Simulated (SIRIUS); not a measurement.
**AlAs under changes of volume**

One of the cells (23.128 Å³/atom); the others are scaled copies at fixed shape and fractional positions:

```
As Al
1.0
     0.00000    2.84914    2.84914
     2.84914    0.00000    2.84914
     2.84914    2.84914    0.00000
As Al
1 1
Direct
  0.75000 0.75000 0.75000
  0.00000 0.00000 0.00000
```

```yaml
Program: SIRIUS 7.12.0
Functional: PBE
Potentials_or_basis: all-electron FP-LAPW
Cutoff: 184 eV
Basis: apw+lo standard
k_mesh: 8 × 8 × 8
Occupations: fermi-dirac, width 0.05 eV
Spin: no spin polarisation
```

```csv
volume (Å³/atom),energy over the lowest point (meV/atom),gap on the mesh (eV)
21.314,?,?
21.768,29.92,1.37
22.221,15.63,1.41
23.128,1.04,1.48
23.582,0.00,1.51
24.035,2.41,1.54
```

What does the run at 21.314 Å³/atom give?

Energy over the lowest point 49.82 meV/atom; gap on the mesh 1.33 eV.

Worked out: A Birch-Murnaghan fit of order 3 (a polynomial in V^(-2/3)) to the other rows has its minimum at 23.49 Å³/atom with B0 = V·E''(V) = 67 GPa and B' = 4.3. It gives 49.68 meV/atom at 21.314 Å³/atom, against the run's 49.82. A straight line through the other rows of the gap, of slope 1.71 eV per unit of ln V, extrapolates to 1.34 eV, against the run's 1.33.

Energies are extrapolated to zero smearing.

A mesh can miss the band edges. Spin-orbit coupling on As is left out.

Run times: 6 timed runs behind this (PBE equation of state; inputs of 2 atoms) took 35 to 39 s of wall time each (median 37 s), on one thread of Arm Neoverse V2. The hosts were shared with other jobs.
